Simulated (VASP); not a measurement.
# BP: convergence, relaxation of the atoms

BP, P1 (no. 1), 8 atoms in the cell. PBE, relaxation of the atoms; PAW potentials P, B (PBE set). VASP 6.6.1.

Wanted: energy within 1 meV/atom; two shortest distances of each atom within 0.01 Å.

POSCAR:
```
BP
1.0
    4.5380000000      0.0000000000      0.0000000000
    0.0000000000      4.5380000000      0.0000000000
    0.0000000000      0.0000000000      4.5380000000
P B
4 4
Direct
    0.7598480000      0.7563410000      0.7513650000
    0.2346760000      0.2576200000      0.7531350000
    0.2463740000      0.7526690000      0.2518860000
    0.7590620000      0.2442310000      0.2546670000
   -0.0066720000     -0.0086900000     -0.0110410000
    0.5137140000      0.4944040000     -0.0081450000
    0.4926340000     -0.0101290000      0.4964440000
    0.0003640000      0.5135540000      0.5116900000
```

The series start from Force threshold EDIFFG (eV/Å): -0.02; Electronic threshold EDIFF (eV): 1e-6; Relaxation method: conjugate gradient, POTIM 0.5; Mixing and least electronic steps: default. Each series keeps the choices made before it, and each single choice may use up half of a tolerance.

## Force threshold EDIFFG (eV/Å)

| Force threshold EDIFFG (eV/Å) | Energy less reference (meV/atom) | Two shortest distances of each atom, largest deviation (Å) | SCF iterations | Time (s) |
|---|---|---|---|---|
| -0.1 | 0.0 | 0.002 | 57 | 11 |
| -0.05 | 0.0 | 0.002 | 57 | 11 |
| -0.03 | 0.0 | 0.001 | 61 | 12 |
| -0.02 | 0.0 | 0.001 | 65 | 13 |
| -0.01 | 0.0 | 0.000 | 68 | 14 |
| -0.005 | 0.0 | 0.000 | 68 | 13 |
| -0.002 (reference) | 0.0 | 0.000 | 74 | 15 |

Chosen: -0.1, the loosest value from which every tighter one stays within half of the tolerance.

The chosen run and the next tighter one took the same steps, so the threshold itself isn't tested here.

## Electronic threshold EDIFF (eV)

| Electronic threshold EDIFF (eV) | Energy less reference (meV/atom) | Two shortest distances of each atom, largest deviation (Å) | SCF iterations | Time (s) |
|---|---|---|---|---|
| 0.001 | 0.0 | 0.001 | 30 | 6.7 |
| 0.0001 | 0.0 | 0.000 | 40 | 8.5 |
| 1e-5 | 0.0 | 0.000 | 48 | 9.7 |
| 1e-6 | 0.0 | 0.000 | 57 | 11 |
| 1e-7 (reference) | 0.0 | 0.000 | 65 | 12 |

Chosen: 0.001.

## Relaxation method

| Relaxation method | Energy less reference (meV/atom) | Two shortest distances of each atom, largest deviation (Å) | SCF iterations | Time (s) |
|---|---|---|---|---|
| conjugate gradient, POTIM 0.5 | 0.0 | 0.000 | 30 | 6.7 |
| conjugate gradient, POTIM 0.2 | 0.0 | 0.001 | 31 | 7.2 |
| conjugate gradient, POTIM 1.0 | 0.0 | 0.001 | 40 | 8.6 |
| quasi-Newton, POTIM 0.5 | 0.1 | 0.001 | 23 | 5.0 |
| quasi-Newton, POTIM 0.3, 10 steps kept | 0.2 | 0.002 | 22 | 4.9 |
| quasi-Newton, POTIM 0.5, at least 5 electronic steps | 0.1 | 0.001 | 30 | 5.9 |
| damped dynamics, POTIM 0.2, SMASS 0.4 | 0.1 | 0.003 | 54 | 13 |
| damped dynamics, POTIM 0.4, SMASS 0.8 | 0.1 | 0.001 | 36 | 8.5 |
| velocity quench, POTIM 0.1 | 0.2 | 0.001 | 25 | 5.9 |

Chosen: quasi-Newton, POTIM 0.3, 10 steps kept; it saves 1.8 s of 6.7.

## Mixing and least electronic steps

| Mixing and least electronic steps | Energy less reference (meV/atom) | Two shortest distances of each atom, largest deviation (Å) | SCF iterations | Time (s) |
|---|---|---|---|---|
| default | 0.0 | 0.000 | 22 | 4.9 |
| MAXMIX 40 | 0.1 | 0.000 | 21 | 4.8 |
| NELMIN 4 | -0.1 | 0.001 | 27 | 5.5 |
| NELMIN 4, MAXMIX 40 | 0.0 | 0.001 | 26 | 5.3 |
| ALGO Fast | 0.0 | 0.001 | 23 | 4.8 |

Chosen: default; no other choice that stays within half of the tolerance saves 30 % of the time.

## All choices together

| Input | Energy less reference (meV/atom) | Two shortest distances of each atom, largest deviation (Å) | Time (s) |
|---|---|---|---|
| program defaults (naive) | 0.0 | 0.001 | 9.4 |
| chosen settings | 0.2 | 0.000 | 4.9 |
| reference settings throughout | 0.0 | 0.000 | 15 |

The tolerance is met.

## The input

INCAR:
```
SYSTEM = BP
PREC = Normal
ENCUT = 400
EDIFF = 0.001
ISMEAR = 0
SIGMA = 0.05
LREAL = .False.
LASPH = .True.
NELM = 100
ALGO = Normal
LWAVE = .False.
LCHARG = .False.
IBRION = 1
NSW = 150
ISIF = 2
EDIFFG = -0.1
POTIM = 0.3
KPAR = 8
NFREE = 10
```

KPOINTS:
```
k-points
0
Gamma
  4 4 4
```

Commands:
```
cat potpaw_PBE.64/P/POTCAR potpaw_PBE.64/B/POTCAR > POTCAR
mpirun -np 8 vasp_std > vasp.out
```

The naive input happens to agree within the tolerance here, in 9.4 s.

Limits: the start was distorted on purpose (atoms moved at random), so the space group given is the start's and not the crystal's.

The chosen input took VASP 6.6.1 4.9 s on 8 cores (AMD EPYC 9R45 (Zen 5)), a shared host.

## An input that fails: ionic step far too long

VASP's message: internal error in: us.F  at line: 1398 internal ERROR SETYLM_AUG: 45 0 2022715456 0 44 0 -1 If you are not a developer, you should not encounter this problem. Please submit a bug report.

Changes against the starting input:
```
- NELM = 100
- IBRION = 2
- NSW = 150
- POTIM = 0.5
+ NELM = 60
+ IBRION = 3
+ NSW = 30
+ POTIM = 5.0
+ SMASS = 0.4
```
